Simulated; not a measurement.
## SiO2: gradients before and after relaxing the atoms

Start: a COD entry (perhaps calculated rather than measured), atoms as given.

Space group Ima2 (No. 46); a = 10.2170, b = 7.9579, c = 4.9565 Å.

```csv
site,Wyckoff,site symmetry,x,y,z
Si,8c,1,0.8982,0.3566,0.5000
O5,8c,1,0.9207,0.1906,0.3152
O9,4b,m..,0.7500,0.4245,0.4584
O11,4a,..2,0.5000,0.0000,0.9057
```

One atom of each set is listed; the run and its k-mesh use a cell of 12 atoms with edges of 6.93, 6.93, 6.93 Å.

All values are calculated (DFT, PBE, plane waves and PAW (field gradients read without the response of the frozen cores, which leaves them typically 4 to 6 % off), scalar-relativistic, 420 eV cutoff, Γ-centred 5×5×5 k-points, Fermi–Dirac smearing 0.02 eV), not measured.

The largest force at the start is 0.41 eV/Å. Relaxing the ions at fixed cell moves them by 0.061 Å at most (atom 9, O) and 0.028 Å rms.

```tsv
site	moved (Å)	first shell before	first shell after	V_zz before (10²¹ V/m²)	η before
Si	0.015	4 O at 1.61–1.62 Å	4 O at 1.61–1.63 Å	0.66	0.86
O5	0.014	2 Si at 1.62 Å, angle 135°	2 Si at 1.63 Å, angle 136°	9.08	0.34
O9	0.061	2 Si at 1.62 Å, angle 138°	2 Si at 1.63 Å, angle 135°	9.20	0.27
O11	0.018	2 Si at 1.61 Å, angle 146°	2 Si at 1.61 Å, angle 147°	9.83	0.18
```

**Question.** What are V_zz and η after the relaxation?

**Answer.** 

```json
{"site": "Si", "V_zz after": "-0.62", "η after": "0.80", "change of V_zz": "–"}
{"site": "O5", "V_zz after": "9.14", "η after": "0.32", "change of V_zz": "+0.06"}
{"site": "O9", "V_zz after": "8.89", "η after": "0.35", "change of V_zz": "-0.31"}
{"site": "O11", "V_zz after": "9.81", "η after": "0.17", "change of V_zz": "-0.02"}
```

The largest change of V_zz along a kept axis is on O9, from 9.20 to 8.89. In per cent, |V_zz| changes by -3 to +1 on O (all sites that start above 0.5, bar those whose gradient vanishes or changes sign or whose main axis turns by over 40°). On Si the largest principal value lies along another axis in the second run, so the two V_zz can't be compared directly.

Time and hardware: of two timed runs behind this (inputs of 12 atoms), the shorter took 9.1 s of wall time and the longer 18 s, on one thread of AMD EPYC 9R45 (Zen 5). Launch command: `dft run input.yaml --threads 1 --pin off --max-ram 3072MiB --backend cpu --events-out ev --progress --plain --runs-dir out`. The hosts were shared, so the times are rough. The program was a development build.
